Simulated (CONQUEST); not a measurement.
A run of CONQUEST 1.3 is set up as follows.

File Conquest_input:

```
IO.Title ZnF2
IO.Coordinates coords.dat
IO.FractionalAtomicCoords T
IO.Iprint 2
IO.Iprint_init 1
General.NumberOfSpecies 2
General.PseudopotentialType hamann
AtomMove.TypeOfRun static
AtomMove.FullStress T
Grid.GridCutoff 150
DM.SolutionMethod diagon
Diag.MPMesh T
Diag.GammaCentred T
Diag.MPMeshX 9
Diag.MPMeshY 6
Diag.MPMeshZ 6
Diag.kT 0.00183747
minE.SCTolerance 1e-6
Basis.MultisiteSF T
Multisite.LFD T
Multisite.Smear T
SC.MaxIters 100
IO.AtomChargeOutput T
%block ChemicalSpeciesLabel
1 65.390 Zn
2 19.000 F
%endblock
%block Zn
Atom.NumberOfSupports 10
Atom.MultisiteRange 10
Atom.LFDRange 10
%endblock
%block F
Atom.NumberOfSupports 4
Atom.MultisiteRange 10
Atom.LFDRange 10
%endblock
```

File coords.dat:

```
    5.9220237294     0.0000000000     0.0000000000
    0.0000000000     8.8907834711     0.0000000000
    0.0000000000     0.0000000000     8.8907834711
6
  0.5154920000   0.5093960000   0.4965470000 1 T T T
  0.9945930000   0.0061100000   0.0034270000 1 T T T
  0.5152920000   0.2004940000   0.1880630000 2 T T T
  0.9892250000   0.6995070000   0.2934410000 2 T T T
  0.4921760000   0.7998130000   0.8012460000 2 T T T
  0.0056670000   0.3058090000   0.7029670000 2 T T T
```

Potentials or basis: PseudoDojo NC PBE, DZP, multi-site functions of range 10 bohr, grid cutoff 150 Ha.

Launch:

```console
$ OMP_NUM_THREADS=1 Conquest
```

Task: Predict the pressure.

Result: 8.0 GPa.

Task: Predict the largest force.

Result: 0.716 eV/Å.

Task: Estimate the band gap on the k mesh.

Result: 3.71 eV, indirect (least direct gap 3.73 eV).

Stress tensor (GPa, compression positive):
```
 9.41 -0.21 -0.96
-0.21  7.39 -0.28
-0.96 -0.28  7.24
```

Caveat: multi-site functions contract the basis, which raises the energy a little and makes forces and stress less exact; an odd mesh through Γ misses points on the zone boundary, where band edges often lie; the basis of atomic orbitals isn't converged, which shifts pressures, moduli and gaps.

Timing: the PBE single point behind this needed 3.2 min on one thread of AMD EPYC 9R45 (Zen 5). The host was shared with other jobs.
